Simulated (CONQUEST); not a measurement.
AlAs under changes of volume

One of the cells (22.675 Å³/atom); the others are scaled copies at fixed shape and fractional positions:

```xyz
4
Lattice="4.0028 0.0000 0.0000 0.0000 4.0028 0.0000 0.0000 0.0000 5.6608" Properties=species:S:1:pos:R:3 pbc="T T T"
As    0.0000    2.0014    1.4152
As    2.0014    0.0000    4.2456
Al    0.0000    0.0000    0.0000
Al    2.0014    2.0014    2.8304
```

* Program: CONQUEST 1.3
* Functional: PBE
* Potentials or basis: PseudoDojo NC PBE, DZP, grid of 40 × 40 × 60 points
* k mesh: 7 × 7 × 5
* Occupations: fermi-dirac, width 0.05 eV
* Spin: no spin polarisation

```tsv
volume (Å³/atom)	energy over the lowest point (meV/atom)	pressure (GPa)	gap on the mesh (eV)
21.314	?	?	?
21.768	37.56	6.8	1.33
22.221	20.96	4.9	1.36
22.675	9.79	3.2	1.40
23.128	2.95	1.7	1.43
23.582	0.00	0.4	1.46
24.035	0.78	-0.9	1.49
```

**Question.** What does the run at 21.314 Å³/atom give?

**Answer.** Energy over the lowest point 59.86 meV/atom; pressure 8.9 GPa; gap on the mesh 1.29 eV.

Worked out: A Birch-Murnaghan fit of order 3 (a polynomial in V^(-2/3)) to the other rows has its minimum at 23.71 Å³/atom with B0 = V·E''(V) = 62 GPa and B' = 5.9. It gives 59.93 meV/atom at 21.314 Å³/atom, against the run's 59.86, and -dE/dV = 9.0 GPa, against 8.9. A straight line through the other rows of the gap, of slope 1.63 eV per unit of ln V, extrapolates to 1.30 eV, against the run's 1.29.

Energies are extrapolated to zero smearing.

Caveats: an odd mesh through Γ misses points on the zone boundary, where band edges often lie; the basis of atomic orbitals isn't converged, which shifts pressures, moduli and gaps; the run breaks the cell's symmetry a little. Spin-orbit coupling on As is left out.

Cost: 7 timed runs behind this (PBE equation of state) took 78 s to 1.9 min of wall time each (median 93 s), on one thread of Intel Xeon Platinum 8375C (Ice Lake). Launch command: `Conquest`. The hosts were shared with other jobs.
